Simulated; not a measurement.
One structure, 3 elements: TiS2, ZrS2, HfS2

Plane-wave DFT with scalar-relativistic PAW potentials, cutoff 420 eV, Γ-centred meshes chosen by cell and gap, Gaussian smearing with energies taken to zero width. Every cell was relaxed (cell and atoms) in a run of its own, within the symmetry of its start. Functional: PBE.

All members share space group P-3m1 and the same sites; only the element on one set of sites changes (Ti, Zr, Hf). Members needn't be the stable form of their composition. Energies over the elements, where given, are against the elements' standard states in the same functional (H₂, N₂, O₂ and halogens uncorrected, Hg as a solid). The first member:

Space group P-3m1 (No. 164). a = 3.416 Å, b = 3.416 Å, c = 6.574 Å, α = 90.00°, β = 90.00°, γ = 120.00°
```json
{"atom": "Ti", "site": "1a", "symmetry": "-3m.", "x": "0.0000", "y": "0.0000", "z": "0.0000"}
{"atom": "S", "site": "2d", "symmetry": "3m.", "x": "0.3333", "y": "0.6667", "z": "0.2157"}
```

| compound | V (Å³/atom) | a (Å) | c (Å) | gap on mesh (eV) | energy over elements (eV/atom) |
| --- | --- | --- | --- | --- | --- |
| TiS2 | 22.15 | 3.416 | 6.574 | 0.00 | -1.305 |
| HfS2 | 26.39 | 3.651 | 6.857 | 1.25 | -1.578 |

Task: Predict the member with Zr.

Result: V (Å³/atom) 26.49, a (Å) 3.685, c (Å) 6.758, gap on mesh (eV) 1.14, energy over elements (eV/atom) -1.566. Interpolating linearly in period between Ti and Hf would give 24.27 Å³/atom (8.4 % too small), with -1.441 eV/atom over the elements. Over the whole series the volume has no steady trend down the group (least for Ti); a gap opens only for Zr, Hf (gaps under about 0.1 eV aren't resolved; a zero can be real, or an error of the semilocal functional, which closes small gaps); binding against the elements strengthens. Hf is no larger than Zr here (26.39 against 26.49 Å³/atom), as one expects from the lanthanide contraction and relativistic shrinking of 6s.

Spin-orbit coupling is left out, which matters for the bands of heavy elements. Each cell of HfS2, TiS2, ZrS2 holds layers, and where no dispersion correction was added their binding is poorly described.

Cost: 7 timed runs behind this (inputs of 2 to 32 atoms) took 1.4 to 30 s of wall time each (median 12 s), on 1 to 10 threads of various Intel Xeon processors (where recorded). Launch command of the longest: `dft run input.yaml --threads 1 --pin off --max-ram 2560MiB --backend cpu --events-out ev --progress --plain --runs-dir out`. Some hosts were shared with other jobs. The program was a development build.
